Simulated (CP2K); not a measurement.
## GeSe in CP2K: the effect of dispersion

Crystal: GeSe.

```
Se Ge
1.0
    10.79000    0.00000    0.00000
     0.00000    3.82000    0.00000
     0.00000    0.00000    4.38000
Se Ge
4 4
Direct
  0.14800 0.25000 0.50300
  0.64800 0.25000 0.99700
  0.35200 0.75000 0.00300
  0.85200 0.75000 0.49700
  0.87900 0.25000 0.10600
  0.37900 0.25000 0.39400
  0.62100 0.75000 0.60600
  0.12100 0.75000 0.89400
```

Alike in all runs:

```yaml
Program: CP2K 2026.2
Task: single point
Functional: RPBE
Potentials_or_basis: POTENTIAL_UZH Se GTH-PBE-q6, Ge GTH-PBE-q4; DZVP-MOLOPT-PBE-GTH basis
Density_cutoff: 6123 eV
k_mesh: 2 × 5 × 5
Occupations: fermi-dirac, width 0.05 eV
Spin: no spin polarisation
```

| dispersion | pressure (GPa) | largest force (eV/Å) |
| --- | --- | --- |
| none | ? | ? |
| D3 | 5.9 | 0.27 |
| D3(BJ) | 2.0 | 0.20 |
| D4 | -0.6 | 0.24 |
| D3(BJ)+ATM | 2.2 | 0.20 |

Q: What does the run with dispersion none give?

A: Pressure 5.1 GPa; largest force 0.25 eV/Å.

Caveats: the potentials were made for another functional, which shifts forces and pressure; the basis of atomic orbitals isn't converged, which shifts pressures, moduli and gaps.

Run times: 5 timed runs behind this (inputs of 8 atoms) took 17 to 38 s of wall time each (median 17 s), on one thread of Arm Neoverse V2. Of these: RPBE single point, 17 s; RPBE+D4 single point, 17 s. The times give a sense of scale, and aren't a controlled comparison. The hosts were shared with other jobs, which can slow a run.
